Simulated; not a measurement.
SiO2 with Sb replacing O — gradients and hyperfine constants around a point defect

Defect: Sb replacing O, neutral cell, 54 atoms; a supercell of SiO2 (quartz type, P3_221) built from a refined structure from the COD, with the ions relaxed around the defect (PBE).

```yaml
crystal:
  lattice:
    - [7.37454, 4.25769, 0.00000]
    - [-7.37454, 4.25769, 0.00000]
    - [0.00000, 0.00000, 10.81680]
  atoms:
    - { symbol: Si, position: [0.14460, 0.78708, 0.32040] }
    - { symbol: Si, position: [0.15601, 0.85946, 0.83103] }
    - { symbol: Si, position: [0.48717, 0.50837, 0.32694] }
    - { symbol: Si, position: [0.49858, 0.52539, 0.84121] }
    - { symbol: Si, position: [0.80011, 0.18060, 0.33870] }
    - { symbol: Si, position: [0.84629, 0.16776, 0.82856] }
    - { symbol: Si, position: [0.14074, 0.32204, 0.16892] }
    - { symbol: Si, position: [0.18014, 0.32066, 0.68137] }
    - { symbol: Si, position: [0.48556, 0.97933, 0.16656] }
    - { symbol: Si, position: [0.49680, 0.97676, 0.66678] }
    - { symbol: Si, position: [0.80174, 0.60603, 0.15148] }
    - { symbol: Si, position: [0.82536, 0.65490, 0.66776] }
    - { symbol: Si, position: [0.34494, 0.18527, 0.00405] }
    - { symbol: Si, position: [0.39231, 0.20616, 0.51515] }
    - { symbol: Si, position: [0.71322, 0.86005, 0.00927] }
    - { symbol: Si, position: [0.67023, 0.83353, 0.49552] }
    - { symbol: Si, position: [0.01522, 0.50924, 0.98171] }
    - { symbol: Si, position: [0.02508, 0.50188, 0.51009] }
    - { symbol: Sb, position: [0.12302, 0.04893, 0.38330] }
    - { symbol: O, position: [0.22357, 0.05633, 0.89160] }
    - { symbol: O, position: [0.56487, 0.71434, 0.37508] }
    - { symbol: O, position: [0.58546, 0.72693, 0.89974] }
    - { symbol: O, position: [0.87529, 0.36969, 0.41061] }
    - { symbol: O, position: [0.92815, 0.37988, 0.86192] }
    - { symbol: O, position: [0.29070, 0.81758, 0.21312] }
    - { symbol: O, position: [0.29380, 0.87002, 0.72326] }
    - { symbol: O, position: [0.59723, 0.49768, 0.20713] }
    - { symbol: O, position: [0.63022, 0.52475, 0.73196] }
    - { symbol: O, position: [0.93436, 0.20555, 0.22275] }
    - { symbol: O, position: [0.98210, 0.15966, 0.72649] }
    - { symbol: O, position: [0.46385, 0.10321, 0.06212] }
    - { symbol: O, position: [0.52003, 0.12491, 0.56190] }
    - { symbol: O, position: [0.83437, 0.78530, 0.07537] }
    - { symbol: O, position: [0.80414, 0.76772, 0.55344] }
    - { symbol: O, position: [0.14412, 0.45901, 0.06315] }
    - { symbol: O, position: [0.14598, 0.42009, 0.56541] }
    - { symbol: O, position: [0.20788, 0.19169, 0.10626] }
    - { symbol: O, position: [0.30339, 0.23325, 0.64241] }
    - { symbol: O, position: [0.58650, 0.87645, 0.11308] }
    - { symbol: O, position: [0.53408, 0.82447, 0.60412] }
    - { symbol: O, position: [0.83851, 0.47769, 0.05993] }
    - { symbol: O, position: [0.91409, 0.53735, 0.61795] }
    - { symbol: O, position: [0.28032, 0.43891, 0.28060] }
    - { symbol: O, position: [0.29735, 0.46879, 0.78863] }
    - { symbol: O, position: [0.60027, 0.11279, 0.28091] }
    - { symbol: O, position: [0.64191, 0.08362, 0.77637] }
    - { symbol: O, position: [0.94174, 0.65854, 0.26458] }
    - { symbol: O, position: [0.95836, 0.79585, 0.77182] }
    - { symbol: O, position: [0.51407, 0.40118, 0.44337] }
    - { symbol: O, position: [0.48185, 0.38524, 0.94904] }
    - { symbol: O, position: [0.78661, 0.03937, 0.44508] }
    - { symbol: O, position: [0.84755, 0.05879, 0.95138] }
    - { symbol: O, position: [0.17139, 0.68543, 0.43955] }
    - { symbol: O, position: [0.14162, 0.71794, 0.93750] }
```

Atoms are numbered from 1 in the order listed; like atoms form one site, named after its first atom.

The defect sits at fractional position (0.1230, 0.0489, 0.3833).

The numbers come from a DFT calculation (PBE, plane waves and PAW, scalar-relativistic, collinear spin, 420 eV cutoff, Γ-centred 3×3×2 k-points, Fermi–Dirac smearing 0.01 eV). Start moments as typed (μB): 1 on each Sb, none on the rest.

V_zz is the principal component of the electric field gradient with the largest magnitude, η = (V_xx − V_yy)/V_zz and C_Q = eQV_zz/h.

Moments used: Q(121Sb) = -543.0 mb; Q(17O) = -25.58 mb. A dash for C_Q marks nuclei without such a moment.

A_iso = (2μ₀/3) g_e μB g_N μN ρ_s(0)/(2S h), the Fermi-contact part, from the all-electron spin density at the nucleus; none is given for heavy atoms that carry spin.

The last gradient column comes from a run on the pure host: its own cell of 9 atoms at the same lattice, PBE, 6×6×5 k-points, ions relaxed with PBE. Small differences can come from the two k-meshes.

(1) What gradients do the nuclei at and around the defect feel?

Answers

(1) The cell carries 1 unpaired electron (S = 1/2).

```
site  atoms alike  distance (Å)  V_zz (10²¹ V/m²)     η  C_Q (MHz)  V_zz (η) in the pure host  m (μB)  A_iso (MHz)
  Sb            1          0.00              32.1  0.51       -422              O 9.35 (0.25)    0.22            –
 Si1            1          2.42              1.67  0.84          –                0.67 (0.59)    0.00  34.0 (29Si)
Si14            1          2.45             -2.05  0.46          –                0.67 (0.59)    0.00  37.1 (29Si)
 O51            1          2.90              9.64  0.14      -5.96                9.35 (0.25)    0.01   -9.5 (17O)
 O29            1          3.09             10.08  0.18      -6.23                9.35 (0.25)    0.00   -2.8 (17O)
 O43            1          3.10              9.67  0.15      -5.98                9.35 (0.25)    0.02  -10.7 (17O)
 O47            1          3.15              9.12  0.18      -5.64                9.35 (0.25)    0.00   -1.3 (17O)
 O34            1          3.16              9.48  0.27      -5.86                9.35 (0.25)    0.02  -32.1 (17O)
 O37            1          3.18              9.77  0.24      -6.04                9.35 (0.25)    0.02  -27.7 (17O)
 O53            1          3.38              7.95  0.37      -4.92                9.35 (0.25)    0.01   -2.9 (17O)
 O41            1          5.48              8.66  0.42      -5.36                9.35 (0.25)    0.00   -0.1 (17O)
 Si4            1          6.18             -0.83  0.78          –                0.67 (0.59)    0.00  -0.1 (29Si)
 O22            1          6.58              9.45  0.23      -5.84                9.35 (0.25)    0.00    0.0 (17O)
```

The nearest sites are listed, then the nearest (where missing) and the farthest of each element, and those where the tensor moves most or the moment is largest: 13 of 54 sites, with |V_zz| up to 9.92 on the others.

Against the pure host, among the host's own atoms, the gradient tensor moves most on O53 at 3.38 Å, by 3.17 along its most changed direction (V_zz from 9.35 to 7.95); on O22, the farthest listed (6.58 Å), it moves by 0.81. On Si1, Si14 and Si4 the largest value lies along another axis than in the host, so the two V_zz can't be compared directly.

The impurity has 2 Si at 2.42–2.45 Å, angle 101°. It stands 0.9 Å off the host's site.

The defect repeats with the cell of 54 atoms, so it feels its images. O22 lies about as near to a second image as to the first, so V_zz and η there (zeros too) aren't those beside a lone defect. The centre was started off its lattice site, so that it could distort. Without spin–orbit coupling (the program notes it for Sb) the gradients can shift by some per cent, and by up to a factor of two as the program warns. With these PAW files V_zz is typically within 2 to 3 % of all-electron values, but misses above 10 % occur on Sb. With a gap of 1.0 eV on this mesh, small gradients can still move by 0.1 × 10²¹ V/m² or more as the k-mesh gets denser. The cell keeps the host's lattice, and with the defect in it the PBE pressure is 5 GPa. The run lost most of its start moments on Sb; a state with other moments may lie lower. Semilocal functionals spread defect spins too far and underestimate core polarisation.

The relaxation (13 steps) took 21 min of wall time (79 min of CPU time) and 4.4 GiB at its peak, on 4 threads of Arm Neoverse V2 (aarch64; 8 cores open to the job, memory cap 10.0 GiB, no GPU), a shared host with a load of 0.4 a core.
